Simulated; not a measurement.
## Debugging a calculation of Mo$_{2}$N

Someone meant to compute Mo$_{2}$N with PBE, plane waves and PAW and wrote this input.

```yaml
crystal:
  lattice:
    - [-2.1, 2.1, 4.0]
    - [2.1, -2.1, 4.0]
    - [2.1, 2.1, -4.0]
  atoms:
    - { symbol: Mo, position: [0.258, 0.258, 0.0] }
    - { symbol: Mo, position: [0.008, 0.508, 0.5] }
    - { symbol: Mo, position: [0.492, 0.992, 0.5] }
    - { symbol: Mo, position: [0.742, 0.742, 0.0] }
    - { symbol: "N", position: [0.0, 0.0, 0.0] }
    - { symbol: "N", position: [0.75, 0.25, 0.5] }
basis:
  ecutwfc: 420
kpoints:
  mp_grid: { grid: [12, 12, 12] }
hamiltonian:
  xc: pbe
  hubbard: { sites: [{ species: Fe, l: d, u_eff: 4.0 }] }
scf:
  occupations: { method: gaussian, width: 0.1 }
output:
  forces: true
  stress: true
  eigenvalues: true
```

Command:

```bash
dft run input.yaml --threads 1 --pin off --max-ram 2560MiB --backend cpu --events-out ev --progress --plain --runs-dir out
```

Output, shortened:

```text
Error: inconsistent input (hamiltonian.hubbard.sites[].species, crystal.atoms): hamiltonian.hubbard: Fe is not a species of this cell
```

**Question.** Which fault does the input hold?
A. An SCF threshold too tight for the iterations allowed
B. Plain mixing at a large step in a long cell
C. Fixed occupations on a metal
D. A charge on a gapped cell under fixed occupations
E. A Hubbard U on a species that isn't in the cell

**Answer.** E. The entry names no atom of the cell. The cure is the entry removed.

Fix:

```diff
 hamiltonian:
-  hubbard: { sites: [{ species: Fe, l: d, u_eff: 4.0 }] }
```

With the mended input the run converges and gives a pressure of 10.62 GPa, a largest force of 0.397 eV/Å, no gap.

The mended run took 37 s on 1 thread of Arm Neoverse V2, with other jobs on the host, peak memory 0.55 GiB.